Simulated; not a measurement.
## TiOs: one input, then a changed one

The cell comes from COD entry 1537945, which wasn't checked; take it as a given geometry. The listed cell was then made from it by scaling, straining or moving an atom.

First run: DFT, r2SCAN, PAW with the program's default frozen-core files, scalar-relativistic.

Command: `dft run input.yaml --threads 1 --pin off --max-ram 2048MiB --backend cpu --events-out ev --progress --plain --runs-dir out` The run took 27 s on 1 thread of Arm Neoverse V1, on a shared host, peak memory 0.45 GiB.

```yaml
crystal:
  lattice:
    - [3.0171252148, 0.0, 0.0]
    - [0.0, 3.0171252148, 0.0]
    - [0.0, 0.0, 3.0171252148]
  atoms:
    - { symbol: Ti, position: [0.5, 0.5, 0.5] }
    - { symbol: Os, position: [0.0, 0.0, 0.0] }
kpoints:
  mp_grid: { grid: [11, 11, 11] }
scf:
  occupations: { method: fermi_dirac, width: 0.05 }
hamiltonian:
  xc: r2scan
  pseudopotentials: { kind: paw }
output:
  forces: true
  stress: true
  efg: { contact_densities: true }
relax:
  f_tol: 0.005
  max_steps: 80
  cell: {}
```

Result: converged; relaxed volume 14.615 Å³/atom; 42 SCF iterations in all.

Spin–orbit coupling is left out, though it moves levels of the heavy atoms by tenths of an eV or more.

The input is then changed:

```diff
@@ -12,5 +12,5 @@
   occupations: { method: fermi_dirac, width: 0.05 }
 hamiltonian:
-  xc: r2scan
+  xc: pbe
   pseudopotentials: { kind: paw }
 output:
```

Q: What does the second run give?

A: It converged; relaxed volume 14.813 Å³/atom; 36 SCF iterations in all.
